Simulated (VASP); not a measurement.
A run of VASP 6.6.1:

Contents of INCAR:

```
  PREC = Accurate
  ENCUT = 520
  EDIFF = 1E-6
  ISMEAR = -1
  SIGMA = 0.05
  LREAL = False
  LASPH = True
  NELM = 100
  ALGO = Normal
  ISIF = 2
  LWAVE = False
  LCHARG = False
  GGA = PE
  NBANDS = 33
```

File KPOINTS:

```
regular mesh
0
Gamma
  5 5 5
```

Contents of POSCAR:

```
Sr3SnO
1.0
    5.1873761476      0.0000000000      0.0000000000
    0.0000000000      5.1873761476      0.0000000000
    0.0000000000      0.0000000000      5.1873761476
Sn Sr O
1 3 1
Direct
    0.0000000000      0.0000000000      0.0000000000
    0.5000000000      0.5000000000      0.0000000000
    0.5000000000      0.0000000000      0.5000000000
    0.0000000000      0.5000000000      0.5000000000
    0.5000000000      0.5000000000      0.5000000000
```

Potentials or basis: VASP PAW PBE potentials, release 64 (Sn_d, Sr_sv, O).

Run with:

```bash
$ cat potpaw_PBE.64/Sn_d/POTCAR potpaw_PBE.64/Sr_sv/POTCAR potpaw_PBE.64/O/POTCAR > POTCAR
$ mpirun -np 1 vasp_std > vasp.out
```

Hardware: 1 thread of Intel(R) Xeon(R) Platinum 8375C CPU @ 2.90GHz (Ice Lake) (shared host).

Q: Estimate the wall time of this run.

A: Wall time 40 s on 1 thread of Intel(R) Xeon(R) Platinum 8375C CPU @ 2.90GHz (Ice Lake), with other jobs on the host, peak memory 0.26 GiB. Counts: scf iterations 13, k points 10.
